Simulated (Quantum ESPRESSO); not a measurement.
The system is CaHg.

```
CELL_PARAMETERS angstrom
3.75465 0.00000 0.00000
0.00000 3.75465 0.00000
0.00000 0.00000 3.75465
ATOMIC_POSITIONS crystal
Hg 0.50000 0.50000 0.50000
Ca 0.00000 0.00000 0.00000
```

The cell comes from a database or a generator and needn't be the stable form of this composition.

| Property | Result |
| --- | --- |
| Program | Quantum ESPRESSO 7.5 |
| Task | single point |
| Functional | PBE |
| Potentials or basis | SSSP 1.3 efficiency PBE |
| Cutoff | 816 eV |
| Density cutoff | 5987 eV |
| k mesh | 7 × 7 × 7 |
| Occupations | fermi-dirac, width 0.05 eV |
| Spin | no spin polarisation |

On this cell: pressure 1.3 GPa; largest force zero by symmetry; band gap on the k mesh none (metal or under the smearing width).

The same run follows on a disturbed copy (atoms moved at random, drawn with an rms of 0.05 Å):

```
Hg Ca
1.0
     3.75465    0.00000    0.00000
     0.00000    3.75465    0.00000
     0.00000    0.00000    3.75465
Hg Ca
1 1
Direct
  0.50087 0.49552 0.49594
  0.00099 0.99811 0.99912
```

What changes?

The energy (extrapolated to zero smearing) moves by +0.1 meV/atom; pressure 1.3 GPa; largest force 0.031 eV/Å; band gap on the k mesh none (metal or under the smearing width).

Forces in eV/Å, atoms in the order of the input:
```
Hg   0.001  0.020  0.024
Ca  -0.001 -0.020 -0.024
```

Of two timed runs behind this (PBE single point; inputs of 2 atoms), the shorter took 22 s of wall time and the longer 2.5 min, on one thread of Arm Neoverse V2. Launch command: `OMP_NUM_THREADS=1 pw.x -in pw.in > pw.out`. The hosts were shared, so the times are rough.
